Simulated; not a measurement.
A crystal relaxed with r2SCAN in a plane-wave code has space group P-3m1 (No. 164) and a = 3.618 Å, c = 6.439 Å.

```csv
atom,site,x,y,z
Zr,2d,0.6667,0.3333,0.2960
Xx,1a,0.0000,0.0000,0.0000
N,2d,0.6667,0.3333,0.6342
```

The r2SCAN gap is indirect, 0.89 eV (Γ to K), below the direct gap of 1.96 eV at K. With PBE the valence top lies at Γ and the conduction bottom at K, 0.60 eV higher; the smallest vertical gap, at K, is 1.63 eV. With LDA the valence top lies at Γ and the conduction bottom at K, 0.52 eV higher; the smallest vertical gap, at K, is 1.55 eV. Meshes: r2SCAN 12×12×4, PBE 12×12×4, LDA 12×12×4. r2SCAN's ε∞ is 8.6 along x and y, 8.4 along z.

Q: Which element is Xx?
A. S
B. Se
C. O
D. Te

A: A. Xx is S: a 5-atom cell of Zr2N2S started from a crystallographic database. Zr is surrounded by 4 N at 2.14–2.18 Å and 3 S at 2.83 Å; S is surrounded by 6 Zr at 2.83 Å; N is surrounded by 4 Zr at 2.14–2.18 Å.

No spin polarisation and no zero-point or thermal motion.

Time and hardware: 6 timed runs behind this (inputs of 5 atoms) needed 4.2 s to 2.5 min of wall time each (median 16 s), on 2 threads of AMD EPYC 7R13 (Zen 3). The hosts were shared, and the program was a development build.
